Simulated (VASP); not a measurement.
Input of a VASP 6.6.1 run:

INCAR

```
SYSTEM = CrWN2
  PREC = Accurate
  ENCUT = 500
  EDIFF = 1E-7
  ISMEAR = 0
  SIGMA = 0.1
  LREAL = .False.
  LASPH = .True.
  NELM = 150
  ALGO = Normal
  ISIF = 2
  LWAVE = .False.
  LCHARG = .False.
  ISPIN = 2
  MAGMOM = 0 3 0 0
  LORBIT = 11
  LMAXMIX = 4
  GGA = RP
```

The input KPOINTS:

```
regular mesh
0
Gamma
  11 11 11
  0 0 0
```

Contents of POSCAR:

```
CrWN2
5.579
    0.256041737964      0.147825766338      0.955287140635
   -0.256041737964      0.147825766338      0.955287140635
    0.000000000000     -0.295651532676      0.955287140635
W Cr N
1 1 2
Direct
    0.0016120000      0.0016120000      0.0016120000
    0.1679060000      0.1679060000      0.1679060000
    0.7526320000      0.7526320000      0.7526320000
    0.5830490000      0.5830490000      0.5830490000
```

Potentials or basis: VASP PAW PBE potentials, release 64 (W, Cr, N).

Run with:

```sh
$ cat potpaw_PBE.64/W/POTCAR potpaw_PBE.64/Cr/POTCAR potpaw_PBE.64/N/POTCAR > POTCAR
$ mpirun -np 1 vasp_std > vasp.out
```

(1) What does it give for the site moments?

(2) Estimate the net moment.

## Answers

(1) W +0.07; Cr +2.34; N -0.01, +0.01 μB.

(2) 2.48 μB per cell.

Caveat: a cell with one magnetic atom can't hold antiferromagnetic order, which such compounds often take.

Timing: the RPBE single point behind this (4 atoms in its input) took 17 min (wall time) on one MPI rank of Intel Xeon Platinum 8259CL (Skylake/Cascade Lake). The host was shared, so the time is rough.
